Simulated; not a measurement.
# ZrOs: the cost of one run

Computed with an electronic-structure code (DFT PBE, with the methods named in each step, unless a step's input says otherwise).

2 further runs of the same task are left out: 2 that didn't finish.

## 1. The system as given

Symmetry: Pm-3m, No. 221, cubic system. The conventional cell has a = 3.263 Å, b = 3.263 Å, c = 3.263 Å, α = 90.00°, β = 90.00°, γ = 90.00°. Around Zr (site symmetry m-3m) lie 8 Os at 2.83 Å. Around Os (site symmetry m-3m) lie 8 Zr at 2.83 Å.

Coordinates:

```xyz
2
Lattice="3.2630 0.0000 0.0000 0.0000 3.2630 0.0000 0.0000 0.0000 3.2630" Properties=species:S:1:pos:R:3 pbc="T T T"
Zr    1.6315    1.6315    1.6315
Os    0.0000    0.0000    0.0000
```

The geometry is a database entry used as it stands. It may stem from high pressure or temperature, or be incomplete, so it serves as a test cell.

Atoms are numbered in the order of the input: Zr1, Os2.

## 2. With k mesh [4, 4, 4]

Input file input.yaml:

```yaml
crystal:
  lattice:
    - [3.263, 0.0, 0.0]
    - [0.0, 3.263, 0.0]
    - [0.0, 0.0, 3.263]
  atoms:
    - { symbol: Zr, position: [0.5, 0.5, 0.5] }
    - { symbol: Os, position: [0.0, 0.0, 0.0] }
kpoints:
  mp_grid: { grid: [4, 4, 4] }
scf:
  occupations: { method: fermi_dirac, width: 0.03 }
hamiltonian:
  xc: pbe
  pseudopotentials: { kind: all_electron, lapw: { basis_error: 0.00025 } }
output:
  forces: true
  stress: true
  eigenvalues: true
```

The run is started by

```sh
dft run input.yaml --threads 1 --pin off --max-ram 2048MiB --backend cpu --events-out ev --progress --plain --runs-dir out
```

**Question.** How long does this run take on 1 thread of Arm Neoverse V2, shared host, and how much memory does it need?

About 5.8 s, with a peak of 0.3 GiB.
